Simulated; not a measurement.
A 4-atom cell of AgNO2 started from a crystallographic database at its r2SCAN+rVV10 geometry, run in a PAW code at 3 levels of theory. Calculated for a static, non-magnetic cell.

The DDH-PBE0 input:
```yaml
crystal:
  lattice:
    - [-1.5793669312, 3.1681838452, 2.5572026025]
    - [1.5793669312, -3.1681838452, 2.5572026025]
    - [1.5793669312, 3.1681838452, -2.5572026025]
  atoms:
    - { symbol: Ag, position: [0.0012836439, 0.0012836439, 0.0] }
    - { symbol: "N", position: [0.4426357474, 0.4426357474, 0.0] }
    - { symbol: O, position: [0.7412640246, 0.5750403044, 0.1662237202] }
    - { symbol: O, position: [0.4088165842, 0.5750403044, 0.8337762798] }
  host: atoms
kpoints:
  mp_grid: { grid: [6, 6, 6] }
  band_path:
    path:
      - [0.0, 0.0, 0.0]
      - [0.5, -0.5, 0.5]
      - [0.3121277091, -0.3121277091, 0.6878722909]
      - [-0.3121277091, 0.3121277091, 0.3121277091]
      - [0.4128731643, 0.4128731643, -0.4128731643]
      - [0.5871268357, -0.4128731643, 0.4128731643]
      - [0.0, 0.5, 0.0]
      - [0.25, 0.25, 0.25]
      - [0.5, 0.0, 0.0]
      - [0.0, 0.0, 0.5]
    npoints: 1
hamiltonian:
  xc:
    exchange: pbe
    correlation: pbe
    exx: { coeff: inverse_dielectric }
scf:
  occupations: { method: fixed }
  n_extra_bands: 5
output:
  forces: true
  stress: true
  eigenvalues: true
```

Main results, then, where recorded, the levels near the gap in eV from the Fermi energy (columns number the bands from 0), one row a point of the path (Γ, X, F₀, Σ₀, Λ₀, G₀, R, W, S, T):
```
Crystal: 4 atoms, lattice volume = 51.182 Å³
Symmetry: 4 space group operations
Space group: Imm2 (ITA 44)
```
```
ε∞ on k-mesh 4×4×4 of a primitive cell: xx 3.3574, yy 5.8975, zz 4.7019; 3/Tr ε∞, of that cell with its empty space = 0.21494859255365578
Basis set: ecut = 420 eV, 1015 PW (Γ)
Bands: 23, of which v1, the nominal top of the filled ones, is band 18 counted from 1 (17 counted from 0)
k-points: 46 of 216 (time reversal used)
hybrid outer 1: dexx = +2.641e-2 eV, tail = 5.51e-5 eV
hybrid outer 2: dexx = +3.197e-6 eV, tail = 2.36e-8 eV, Δε = 4.34e-3 eV, ΔF = 7.12e-3 eV/Å
Free energy (F): -9106.612036 eV
Fermi energy:    6.206617 eV
--- Forces (eV/Å), atoms counted from 1 ---
  atom   1  Ag      0.00000      0.00000    -0.05186
  atom   2  N       0.00000      0.00000      0.96644
  atom   3  O       0.00000    -0.82729    -0.45737
  atom   4  O       0.00000      0.82729    -0.45737
--- Stress (GPa, compression-positive) ---
        4.529972       0.000000       0.000000
        0.000000      -1.378471       0.000000
        0.000000       0.000000       2.286828
  P = ⅓ Tr σ = 1.8128 GPa (18.128 kbar)
```
```tsv
band_14	band_15	band_16	band_17	band_18	band_19	band_20
-2.560	-1.494	-1.482	-0.754	4.623	5.582	11.687
-2.471	-1.837	-1.414	-1.356	4.679	6.367	8.479
-2.360	-2.264	-0.910	-0.701	3.749	7.233	9.983
-2.360	-2.264	-0.910	-0.701	3.749	7.233	9.983
-2.426	-1.806	-1.542	-1.436	4.625	6.154	8.818
-2.426	-1.806	-1.542	-1.436	4.625	6.154	8.818
-2.365	-1.696	-1.306	-1.132	3.082	7.191	9.340
-2.122	-1.936	-1.622	-1.161	3.163	7.930	8.965
-2.432	-2.176	-1.708	-1.264	4.588	5.760	8.754
-2.505	-1.776	-1.431	0.000	3.565	7.688	9.166
```

The DDH-PBE0 gap is indirect, 3.08 eV (T to R), below the direct gap of 3.56 eV at T.

PBE0. Against the first input these blocks differ (the band path and keys that only write files left aside):
```yaml
hamiltonian:
  xc: pbe0
```
(crystal.host left out)

```
Basis set: ecut = 420 eV, 1015 PW (Γ)
Bands: 23, of which v1, the nominal top of the filled ones, is band 18 counted from 1 (17 counted from 0)
k-points: 46 of 216 (time reversal used)
hybrid outer 1: dexx = +4.071e-2 eV, tail = 8.32e-5 eV
hybrid outer 2: dexx = +1.760e-6 eV, tail = 4.74e-8 eV, Δε = 3.59e-3 eV, ΔF = 1.29e-2 eV/Å
hybrid outer 3: dexx = +2.326e-9 eV, tail = 1.29e-9 eV, Δε = 2.29e-4 eV, ΔF = 3.65e-4 eV/Å
Free energy (F): -9106.914626 eV
Fermi energy:    5.987110 eV
--- Forces (eV/Å), atoms counted from 1 ---
  atom   1  Ag      0.00000      0.00000    -0.07276
  atom   2  N       0.00000      0.00000      1.18714
  atom   3  O       0.00000    -1.00199    -0.55717
  atom   4  O       0.00000      1.00199    -0.55717
--- Stress (GPa, compression-positive) ---
        4.491663       0.000000       0.000000
        0.000000      -2.743756       0.000000
        0.000000       0.000000       1.906524
  P = ⅓ Tr σ = 1.2181 GPa (12.181 kbar)
```
```tsv
band_14	band_15	band_16	band_17	band_18	band_19	band_20
-2.593	-1.514	-1.502	-0.746	5.002	5.923	12.052
-2.505	-1.842	-1.425	-1.384	5.064	6.734	8.826
-2.395	-2.301	-0.936	-0.700	4.098	7.599	10.374
-2.395	-2.301	-0.936	-0.700	4.098	7.599	10.374
-2.460	-1.812	-1.570	-1.449	5.010	6.521	9.167
-2.460	-1.812	-1.570	-1.449	5.010	6.521	9.167
-2.399	-1.723	-1.323	-1.158	3.423	7.553	9.751
-2.149	-1.956	-1.650	-1.178	3.505	8.290	9.373
-2.472	-2.199	-1.727	-1.289	4.968	6.124	9.094
-2.551	-1.798	-1.461	0.000	3.918	8.037	9.570
```

The PBE0 gap is indirect, 3.42 eV (T to R), below the direct gap of 3.92 eV at T. The mean pressure at these positions is +1.2 GPa, compression counted positive. The stress of a hybrid is loosely converged here.

r2SCAN0. Against the first input these blocks differ (the band path and keys that only write files left aside):
```yaml
hamiltonian:
  xc: r2scan0
```
(crystal.host left out)

```
Basis set: ecut = 500 eV, 1283 PW (Γ)
Bands: 23, of which v1, the nominal top of the filled ones, is band 18 counted from 1 (17 counted from 0)
k-points: 46 of 216 (time reversal used)
hybrid outer 1: dexx = +2.542e-2 eV, tail = 4.69e-5 eV
hybrid outer 2: dexx = +8.804e-7 eV, tail = 2.25e-8 eV, Δε = 2.53e-3 eV, ΔF = 1.47e-2 eV/Å
hybrid outer 3: dexx = +1.252e-9 eV, tail = 2.96e-9 eV, Δε = 6.42e-5 eV, ΔF = 2.50e-4 eV/Å
Free energy (F): -9119.441508 eV
Fermi energy:    5.719490 eV
--- Forces (eV/Å), atoms counted from 1 ---
  atom   1  Ag      0.00000      0.00000    -0.13597
  atom   2  N       0.00000      0.00000      1.50788
  atom   3  O       0.00000    -1.19198    -0.68595
  atom   4  O       0.00000      1.19198    -0.68595
--- Stress (GPa, compression-positive) ---
        2.320737       0.000000       0.000000
        0.000000      -6.501883       0.000000
        0.000000       0.000000      -0.102796
  P = ⅓ Tr σ = -1.4280 GPa (-14.280 kbar)
```
```tsv
band_14	band_15	band_16	band_17	band_18	band_19	band_20
-2.605	-1.541	-1.506	-0.719	5.274	6.228	12.437
-2.520	-1.849	-1.421	-1.393	5.350	7.058	9.187
-2.408	-2.310	-0.977	-0.675	4.315	7.977	10.816
-2.408	-2.310	-0.977	-0.675	4.315	7.977	10.816
-2.474	-1.818	-1.605	-1.421	5.294	6.854	9.532
-2.474	-1.818	-1.605	-1.421	5.294	6.854	9.532
-2.405	-1.751	-1.315	-1.195	3.636	7.951	10.211
-2.165	-1.976	-1.679	-1.173	3.717	8.695	9.838
-2.489	-2.208	-1.734	-1.299	5.242	6.479	9.403
-2.567	-1.821	-1.491	0.000	4.145	8.427	10.016
```

The r2SCAN0 gap is indirect, 3.64 eV (T to R), below the direct gap of 4.15 eV at T. With the atoms held, the mean pressure is -1.4 GPa (compression positive). (The program warns that its thresholds are loose for a hybrid's stress.)

Totals of different functionals can't be compared.

The runs are scalar-relativistic, without spin-orbit coupling.

The meshes of the hybrids are coarse, so their gaps aren't converged to the digits shown.

Cost: 7 timed runs behind this (inputs of 4 atoms) took 25 s to 7.7 min of wall time each (median 4.4 min), on 2 threads (processor not recorded). For example: PBE band structure, 25 s; r2SCAN+rVV10 relaxation, 4.1 min; PBE0 single point, 4.9 min; r2SCAN0 single point, 7.7 min. Launch command: `dft run input.yaml --threads 2 --pin off --max-ram 2211MiB --backend cpu --events-out ev --progress --plain --runs-dir out`. The times give a sense of scale, and aren't a controlled comparison. The program was a development build.
